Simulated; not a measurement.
CsCl: moving Cs off its site

CsCl, Fm-3m, a = 7.014 Å. This isn't the usual stable structure of the compound. The program: r2SCAN, PAW, 500 eV, Γ-centred 4×4×4 mesh on 8 atoms, Gaussian smearing 0.05 eV; no spin polarisation.

```
CELL_PARAMETERS angstrom
7.01388 0.00000 0.00000
0.00000 -7.01388 0.00000
0.00000 0.00000 -7.01388
ATOMIC_POSITIONS crystal
Cs 0.00000 0.00000 0.00000
Cs 0.50000 0.50000 0.00000
Cs 0.50000 0.00000 0.50000
Cs 0.00000 0.50000 0.50000
Cl 0.50000 0.00000 0.00000
Cl 0.00000 0.50000 0.00000
Cl 0.00000 0.00000 0.50000
Cl 0.50000 0.50000 0.50000
```

Atom 1 (Cs) moves by x along the unit vector (0.000, 0.000, 1.000), with its periodic images; all else is held. y is the free energy of the cell over the start, F the force along the path summed over the moved atoms. Symmetry makes y even in x.

```tsv
x (Å)	y (meV)	F (eV/Å)
-0.450	?	?
-0.150	15.9	0.22
0.000	0.0	0.00
0.075	3.9	-0.10
0.225	37.0	-0.35
0.300	68.6	-0.50
0.375	113.1	-0.69
```

Q: Fit y = c2 x² + c4 x⁴ to the energies of the other rows, give the force constant, and predict energy and force of the missing row.

A: Least squares on the rows shown. y = 688.52 x² + 822.66 x⁴. The force constant is 2 c2 = 1.38 eV/Å² (for all images moving together, not for a lone atom). The force −dy/dx at the missing row is 0.92 eV/Å (computed 0.93). At x = -0.450 the fit asked for gives 173.2 meV. The run gave 173.5 meV, so the fit is 0.3 meV too low, a small miss on the scale of the series. The form still works here, 20 % of the fitted range beyond its end.

Run times: 7 of the runs behind this (r2SCAN single point; inputs of 8 atoms) took 26 to 50 s of wall time each (median 49 s), on one thread (processor not recorded). The program was a development build.
